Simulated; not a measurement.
Input, command and steps of a relaxation.

```yaml
crystal:
  lattice:
    - [0.0, 2.6069485756, 2.6069485756]
    - [2.6069485756, 0.0, 2.6069485756]
    - [2.6069485756, 2.6069485756, 0.0]
  atoms:
    - { symbol: P, position: [0.0, 0.0, 0.0] }
    - { symbol: Ir, position: [0.25, 0.25, 0.25] }
    - { symbol: Ir, position: [0.75, 0.75, 0.75] }
basis:
  ecutwfc: 420
kpoints:
  mp_grid: { grid: [14, 14, 14] }
hamiltonian:
  xc: pbe
scf:
  occupations: { method: gaussian, width: 0.1 }
output:
  forces: true
  stress: true
  eigenvalues: true
relax:
  adjacent_minimum: "off"
  f_tol: 0.008
  max_steps: 50
  cell: { stress_tol: 0.08, p_target: 90.0 }
```

```bash
dft run input.yaml --threads 1 --pin off --max-ram 1331MiB --backend cpu --events-out ev --progress --plain --runs-dir out
```

Computed with DFT PBE, scalar-relativistic, plane waves, PAW.

Of 4 frames 3 are shown, positions in Å and forces in eV/Å; the SCF threshold varies from step to step. Steps run on the plane waves of an earlier cell, with a Pulay correction in the pressure. The basis is chosen afresh for the last frame, the zero of the energies, and at times for earlier ones too; energy and pressure step there, also at an unchanged geometry. The relaxation lowers the enthalpy F + PV at the target pressure, so the free energy itself can rise.

```xyz
3
Lattice="0.0000 2.6069 2.6069 2.6069 0.0000 2.6069 2.6069 2.6069 0.0000" Properties=species:S:1:pos:R:3:forces:R:3 pbc="T T T" step=1 free_energy_over_end_meV_per_atom=48.84 pressure_GPa=94.79
P     0.0000    0.0000    0.0000    0.0000    0.0000    0.0000
Ir    1.3035    1.3035    1.3035    0.0000    0.0000    0.0000
Ir    3.9104    3.9104    3.9104    0.0000    0.0000    0.0000
3
Lattice="0.0000 2.6174 2.6174 2.6174 0.0000 2.6174 2.6174 2.6174 0.0000" Properties=species:S:1:pos:R:3:forces:R:3 pbc="T T T" step=2 free_energy_over_end_meV_per_atom=-31.80 pressure_GPa=86.77
P     0.0000    0.0000    0.0000    0.0000    0.0000    0.0000
Ir    1.3087    1.3087    1.3087    0.0000    0.0000    0.0000
Ir    3.9261    3.9261    3.9261    0.0000    0.0000    0.0000
3
Lattice="0.0000 2.6132 2.6132 2.6132 0.0000 2.6132 2.6132 2.6132 0.0000" Properties=species:S:1:pos:R:3:forces:R:3 pbc="T T T" step=4 free_energy_over_end_meV_per_atom=0.00 pressure_GPa=89.96
P     0.0000    0.0000    0.0000    0.0000    0.0000    0.0000
Ir    1.3066    1.3066    1.3066    0.0000    0.0000    0.0000
Ir    3.9197    3.9197    3.9197    0.0000    0.0000    0.0000
```

Spin–orbit coupling is left out, which can shift energies with elements as heavy as these.

The run behind this (3 atoms in its input) needed 20 s of wall time on one thread (processor not recorded). The program was a development build.
